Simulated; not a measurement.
## What strain does to ZnSnN2 (Pna2_1)

ZnSnN2 (Pna2_1) from a database of computed structures, relaxed with r2SCAN. Space group Pna2_1 (No. 33), orthorhombic; conventional cell a = 5.847 Å, b = 6.733 Å, c = 5.473 Å, 13.47 Å³ an atom. Zn has 4 N at 2.05–2.07 Å; Sn has 4 N at 2.06–2.08 Å; N has 2 Zn at 2.05–2.07 Å and 2 Sn at 2.07–2.08 Å; N has 2 Zn at 2.05 Å and 2 Sn at 2.06–2.07 Å.

The axes x, y and z are those of this cell:
```
CELL_PARAMETERS angstrom
5.84728 0.00000 0.00000
0.00000 6.73327 0.00000
0.00000 0.00000 5.47320
ATOMIC_POSITIONS crystal
Zn 0.58268 0.87500 0.99883
Zn 0.41732 0.12500 0.49883
Zn 0.91732 0.37500 0.49883
Zn 0.08268 0.62500 0.99883
Sn 0.58815 0.37509 0.99920
Sn 0.41185 0.62491 0.49920
Sn 0.91185 0.87509 0.49920
Sn 0.08815 0.12491 0.99920
N 0.58242 0.37438 0.37829
N 0.41758 0.62562 0.87829
N 0.91758 0.87438 0.87829
N 0.08242 0.12562 0.37829
N 0.57987 0.87571 0.37368
N 0.42013 0.12429 0.87368
N 0.92013 0.37571 0.87368
N 0.07987 0.62429 0.37368
```

Unstrained: The r2SCAN gap is direct at Γ: 0.531 eV. With HSE06 the gap is 1.356 eV and direct, at Γ. Meshes: r2SCAN 4×4×6, HSE06 4×2×4. Strains are changes of length per length. After each strain the atoms were relaxed again with r2SCAN in this cell and within any symmetry left, so distortions that break it or need a larger cell weren't tested; points keep the names that they have in the unstrained zone. Spin-unpolarised throughout; all numbers are computed.

Changes of the least gap in eV (an overlap counts as a negative gap):
```tsv
strain	volume change (%)	space group	r2SCAN	HSE06	energy rise, r2SCAN (meV/atom)
isotropic -3.0 % on every length	-8.7	Pna2_1	+0.233	+0.300	57.3
isotropic -2.0 % on every length	-5.9	Pna2_1	+0.158	+0.203	24.5
isotropic -1.0 % on every length	-3.0	Pna2_1	+0.080	+0.103	5.9
isotropic +1.0 % on every length	+3.0	Pna2_1	-0.081	-0.104	5.5
isotropic +2.0 % on every length	+6.1	Pna2_1	-0.163	-0.211	21.4
isotropic +3.0 % on every length	+9.3	Pna2_1	-0.247	-0.319	46.4
```

Isotropic -3.0 % on every length. HSE06: the gap goes from 1.356 to 1.656 eV (+0.300 eV); with r2SCAN the top three valence levels at Γ, grouped 1+1+1 from the top over 73 meV, become 1+1+1 over 98 meV. Stress change with r2SCAN, compression positive: xx +17.21, yy +16.66, zz +17.01 GPa. For HSE06, dE_g/d ln V = -3.3 eV over this step.

Isotropic -2.0 % on every length. HSE06: the gap goes from 1.356 to 1.559 eV (+0.203 eV); with r2SCAN the top three valence levels at Γ, grouped 1+1+1 from the top over 73 meV, become 1+1+1 over 89 meV. Stress change with r2SCAN, compression positive: xx +10.68, yy +10.32, zz +10.53 GPa. For HSE06, dE_g/d ln V = -3.3 eV over this step.

Isotropic -1.0 % on every length. HSE06: the gap goes from 1.356 to 1.460 eV (+0.103 eV); with r2SCAN the top three valence levels at Γ, grouped 1+1+1 from the top over 73 meV, become 1+1+1 over 81 meV. Stress change with r2SCAN, compression positive: xx +4.97, yy +4.79, zz +4.89 GPa. For HSE06, dE_g/d ln V = -3.4 eV over this step.

Isotropic +1.0 % on every length. HSE06: the gap goes from 1.356 to 1.252 eV (-0.104 eV); with r2SCAN the top three valence levels at Γ, grouped 1+1+1 from the top over 73 meV, become 1+1+1 over 67 meV. Stress change with r2SCAN, compression positive: xx -4.27, yy -4.15, zz -4.21 GPa. For HSE06, dE_g/d ln V = -3.5 eV over this step.

Isotropic +2.0 % on every length. HSE06: the gap goes from 1.356 to 1.146 eV (-0.211 eV); with r2SCAN the top three valence levels at Γ, grouped 1+1+1 from the top over 73 meV, become 1+1+1 over 60 meV. Stress change with r2SCAN, compression positive: xx -7.97, yy -7.72, zz -7.84 GPa. For HSE06, dE_g/d ln V = -3.5 eV over this step.

Isotropic +3.0 % on every length. HSE06: the gap goes from 1.356 to 1.038 eV (-0.319 eV); with r2SCAN the top three valence levels at Γ, grouped 1+1+1 from the top over 73 meV, become 1+1+1 over 54 meV. Stress change with r2SCAN, compression positive: xx -11.14, yy -10.79, zz -10.94 GPa. For HSE06, dE_g/d ln V = -3.6 eV over this step.

Spin-orbit coupling is left out.

The meshes of the hybrids are coarse, so their gaps aren't converged to the digits shown.

The splittings at Γ are without spin-orbit coupling, which regroups them where it is of like size.

Wall-clock times with 16 atoms in the input: r2SCAN single point (7 runs), 6.7 to 17 s each; HSE06 single point (7 runs), 90 s to 2.3 min each. They ran on one NVIDIA H100 GPU, with 2 threads of AMD EPYC 7R13 (Zen 3). The times give a sense of scale, and aren't a controlled comparison. The hosts were shared, and the program was a development build.
